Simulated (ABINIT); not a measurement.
Runs of ABINIT 10.8.3 (patched build) on SrCu2As2. It takes space group I4/mmm (No. 139, tetragonal). Conventional cell: a = 4.186 Å, b = 4.186 Å, c = 10.822 Å, α = 90.00°, β = 90.00°, γ = 90.00°. Around Sr (site symmetry 4/mmm) lie 8 As at 3.28 Å and 8 Cu at 3.42 Å. As (site symmetry 4mm) is surrounded by 4 Cu at 2.46 Å and 1 As at 2.81 Å. Around Cu (site symmetry -4m2) lie 4 As at 2.46 Å. The cell is a database's computed one.

```csv
level,potentials or basis,k mesh,gap on the mesh (eV),largest force (eV/Å)
LDA,JTH PAW LDA v2.0,5 × 5 × 5,none,0.17
PBEsol,JTH PAW PBE v2.0,4 × 4 × 4,none,0.04
LDA,JTH PAW LDA v2.0,4 × 4 × 4,none,(a)
PBEsol,JTH PAW PBE v2.0,5 × 5 × 5,none,-
```

Alike in all rows: task single point; no spin polarisation; cell as given; cutoff (eV) 544; smearing fermi-dirac 0.05 eV; the mesh is coarse, so values aren't converged.

Estimate the missing entries.

(a) 0.13.

Caveats: all runs use coarse meshes; the PAW data sets were made with another functional, which shifts forces and pressure a little (some runs).

A k mesh can miss the band edges, and the runs leave out spin-orbit coupling on As, Sr.

A gap of «none» marks a metal or a gap under the smearing width.

Runs at the PBE level aren't shown here.

Wall-clock times with 5 atoms in the input: LDA single point (2 runs), 1.7 to 2.7 min each; PBEsol single point (2 runs), 2.1 to 3.3 min each. They ran on one thread of Arm Neoverse V2. Launch command: `abinit run.abi > log 2>&1`. This isn't a like-for-like benchmark. The hosts were shared with other jobs.
